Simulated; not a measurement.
NaCl:

```
Cl Na
1.0
     0.00000    2.79406    2.79406
     2.79406    0.00000    2.79406
     2.79406    2.79406    0.00000
Cl Na
1 1
Direct
  0.50000 0.50000 0.50000
  0.00000 0.00000 0.00000
```

The cell is a database's computed one.

A run of the program on this cell left the log below. Logs are shortened: lines on timing, memory, paths and dates and some standing lists are left out, and cuts for length are marked.

```text
Warning: RAYON_NUM_THREADS=1 ignored (pool sized by the plan → 1); use --threads N
The last accepted step is kept in <dir> (removed where the run ends without a failure and the disk answers)
LAPW: plane waves up to 6.883 Å⁻¹, error target 1.0e-3 eV per atom; small_component_spin mean_spin; Na in spheres of 1.355 Å, 9 of its electrons in bands, Dirac shells []; Cl in spheres of 1.355 Å, 15 of its electrons in bands, Dirac shells [] (how accurate: hamiltonian.pseudopotentials.lapw.basis_error, Limitations)
Engine: dft, x86_64-unknown-linux-gnu
Pseudopotentials: kind: all_electron
Pseudopotential: Cl, LAPW, valence charge 15, lapw/all_electron/scalar/gaussian/Cl, Koelling and Harmon's equation, gaussian nucleus
Pseudopotential: Na, LAPW, valence charge 9, lapw/all_electron/scalar/gaussian/Na, Koelling and Harmon's equation, gaussian nucleus
Functional definition: PBEsol
  exchange = pbesol_x
  correlation = pbesol_c
Crystal: 2 atoms, lattice volume = 43.625 Å³
Basis set: ecut = 180.5227125278732 eV, 259 PW (Γ), exchange–correlation at level 2
Bands: 16, of which v1, the nominal top of the filled ones, is band 12 counted from 1 (11 counted from 0)
Symmetry: 48 space group operations
Space group: Fm-3m (ITA 225), of the structure as read, at distance tolerance 3.5e-5 Å
k-points: 29 of 512
Non-local potential: Cl, projectors of the file, none
Non-local potential: Na, projectors of the file, none
Initial density: superposition of atomic densities (chi_scale 0.1, normalization cell, long waves kept (reshape's long-wave potential 0.00 eV rms))
Initial wavefunctions: plane waves of lowest kinetic energy (no species holds an atomic orbital)
Functional: x = pbesol(κ = 0.804, μ = 0.12345679012345678), c = pbesol(β = 0.046)
iter 1 solved again at ethr=1.51e-3 eV; its pass at ethr=1.00e-1 eV (dr2=3.63e-1 eV) is discarded
SCF iter   1: F=—  HF=-16952.660589 eV  |F-HF|=—  |Δ(HF+E_count)|=         —  Δρ=2.06e-2  dr2=3.62e-1  ethr=1.51e-3  ⟨swp⟩=2.0  Hψ=2935  notcnv=0
preconditioner: auto → none  [insulator: Δε(μ)=5.557 eV  Ē_g=20.623 eV  σ=0.050 eV  W_gap=1.00  n_scr=14 (ndim 8)  ℏωp=21.0 eV  f_vac=0.000  D(μ)=0.00/eV (n_scr^D=0)  ε∞_Penn≈2.0]
iter 2 solved again at ethr=6.23e-5 eV; its pass at ethr=1.51e-3 eV (dr2=1.49e-2 eV) is discarded
[... 68 lines left out ...]
preconditioner: auto → none  [insulator: Δε(μ)=6.862 eV  Ē_g=22.407 eV  σ=0.050 eV  W_gap=1.00  n_scr=14 (ndim 8)  ℏωp=25.9 eV  f_vac=0.005  D(μ)=0.00/eV (n_scr^D=0)  ε∞_Penn≈2.3]
SCF iter   2: F=-16951.546329 eV  HF=-16951.546329 eV  |F-HF|=2.15e-10  |Δ(HF+E_count)|=   4.80e-6  Δρ=3.33e-6  dr2=3.70e-9  ethr=6.37e-11  ⟨swp⟩=3.0  Hψ=1508  notcnv=0
SCF 7 converged in 2 iterations: F = -16951.546329 eV  dr2 = 3.70e-9
relax step   7: F+E_penalty+E_count = -16951.54632948 eV  Δ(F+E_penalty+E_count) = -7.457e-8 eV  max|allowed force component| = 7.659e-30 eV/Å  Δτ_max = 0.0000 Å  P = +29.996 GPa  Ω = 28.721 Å³  stress off target by 3.91e-3 GPa  SCF on the basis re-selected at this cell (its energy is not comparable with the rows above)  (2 SCF iters)
basis re-selected at this cell: Δ(F+E_penalty+E_count) = -7.457e-8 eV, ΔP = +0.000 GPa vs the last step (what re-selecting the basis moved, after the strain that the cell walked since its last selection, with what the two solves' SCF thresholds leave and, on support functions, any second-order correction that the steps lacked; it is no measure of the basis error at this ecutwfc). This SCF's stress stands 3.91e-3 GPa from its target on what of the cell is left free (relax.cell.stress_tol is 5.00e-2 GPa) and its largest allowed force component is 7.66e-30 eV/Å (relax.f_tol is 2.00e-2 eV/Å): within both
SCF converged after 2 iterations
Free energy (F): -16951.546329 eV
Harris-Foulkes:  -16951.546329 eV  (|F-HF|=2.15e-10)
Internal energy: -16951.546329 eV  (E = F + TS)
E sigma→0 (E₀):  -16951.546329 eV
Fermi energy:    9.357919 eV
--- Per-component energies (eV) ---
  E_band       = -1695.214724
  E_kinetic    = 17031.118127
  E_xc         = -1133.144344
  E_electrostatic = -32849.520113  (all electrons and nuclei)
  E_smearing   = -0.000000  (= −TS)
  E_closure    = 0.000000  (closes the sum)
  E_atoms      = -16945.526520  (free atoms, spherical and without spin; not in F)
  Σ components = -16951.546329   (vs F -16951.546329, Δ=0.00e0)
  Basis errors (estimates in eV, not in F): energy 4.4e-4 per atom: plane waves 4.3e-4 (2.4e-4 summed), levels above the bands 5.2e-67, relativity 1.1e-8, radial functions 1.7e-5, core shells 3.1e-12; eigenvalues (radial functions only) 9.8e-6; not estimated: angular momenta, meshes, grids; target (lapw.basis_error) 1.0e-3; muffin-tin radii Na 1.179 Å, Cl 1.179 Å
--- Forces (eV/Å), atoms counted from 1 ---
  atom   1  Cl     0.00000000    -0.00000000     0.00000000
  atom   2  Na    -0.00000000     0.00000000     0.00000000
  max |Σ_I F_I| component: 1.41e-29 eV/Å
--- Stress (GPa, compression-positive) ---
       29.996090      -0.000000      -0.000000
       -0.000000      29.996090       0.000000
       -0.000000       0.000000      29.996090
  P = ⅓ Tr σ = 29.9961 GPa (299.961 kbar)
--- Relaxed structure (6 steps of the walk, 6 accepted, 1 SCFs on fresh bases) ---
  F+E_penalty+E_count = -16951.54632948 eV   max|allowed force component| = 7.659e-30 eV/Å   (the final SCF, on the basis selected at the relaxed cell)
  cell:  # Å, volume = 28.7211 Å³
    - [-2.670293409014803e-33, 2.430657261834479, 2.430657261834479]
    - [2.430657261834479, -7.56344283107481e-34, 2.430657261834479]
    - [2.430657261834479, 2.430657261834479, 1.2547353631005388e-33]
  atoms:
    - { symbol: Cl, position: [0.49999999999999994, 0.49999999999999994, 0.49999999999999994] }
    - { symbol: Na, position: [-2.2976453934951604e-35, 3.4464680902435886e-35, 2.2976453934948022e-35] }
```

**Question.** What input gives this log?

**Answer.** Relaxation of cell and atoms with PBEsol, no spin polarisation. The files as run (others can give the same):

input.yaml
```yaml
crystal:
  lattice:
    - [0.0, 2.7940632177, 2.7940632177]
    - [2.7940632177, 0.0, 2.7940632177]
    - [2.7940632177, 2.7940632177, 0.0]
  atoms:
    - { symbol: Cl, position: [0.5, 0.5, 0.5] }
    - { symbol: Na, position: [0.0, 0.0, 0.0] }
kpoints:
  mp_grid: { grid: [8, 8, 8] }
scf:
  occupations: { method: fermi_dirac, width: 0.05 }
hamiltonian:
  xc: pbesol
  pseudopotentials: { kind: all_electron, lapw: { basis_error: 0.001 } }
output:
  forces: true
  stress: true
relax:
  f_tol: 0.02
  max_steps: 60
  cell: { p_target: 30 }
```

Potentials or basis: all-electron LAPW, scalar-relativistic.
Run with:
```sh
$ dft run input.yaml --threads 1 --pin off --max-ram 3072MiB --backend cpu --events-out ev --progress --plain --runs-dir out
```

Caveat: the volume moved by over 15 %.

Time and hardware: the PBEsol cell relaxation behind this (2 atoms in its input) took 13 s on one thread of AMD EPYC 7R43 (Zen 3), with a peak memory of 0.29 GiB. The host was shared, and the program was a development build.
